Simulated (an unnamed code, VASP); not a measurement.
# HCl: VASP beside the unnamed code

```
CELL_PARAMETERS angstrom
-2.06836 2.87418 2.11611
2.18238 -2.87418 2.22769
2.06836 2.87418 -2.11611
ATOMIC_POSITIONS crystal
H 0.68652 0.68652 0.00000
Cl 0.98148 0.98148 0.00000
```

Change from the starting cell: strain +0.0525 x Voigt [0, 0, 0, 0, 1, 0], atoms carried along.

Alike in both runs: task single point; functional LDA; k mesh 8 × 8 × 8; occupations gaussian, width 0.05 eV; no spin polarisation.

|  | VASP | unnamed code |
| --- | --- | --- |
| version | VASP 6.6.1 | unnamed code |
| potentials or method | VASP PAW LDA potentials, release 64 (H, Cl) | scalar-relativistic, plane waves, PAW |
| plane-wave cutoff (eV) | 520 | 420 |
| valence electrons in the cell | 8 | 8 |

VASP gave:

| Quantity | Value |
| --- | --- |
| gap on the k mesh at the Fermi level (eV) | 4.82 |
| least direct gap on the mesh (eV) | 4.82 |
| pressure (GPa) | -0.4 |
| largest component of the traceless stress (GPa) | 1.15 |
| rms of the force components (eV/Å) | 0.207 |

Which values does the unnamed code return?

gap on the k mesh at the Fermi level (eV): 4.80; least direct gap on the mesh (eV): 4.80; pressure (GPa): -0.2; largest component of the traceless stress (GPa): 1.40; rms of the force components (eV/Å): 0.265.

Atom by atom the forces differ by 0.057 eV/Å (rms over components).

A k mesh can miss the band edges.
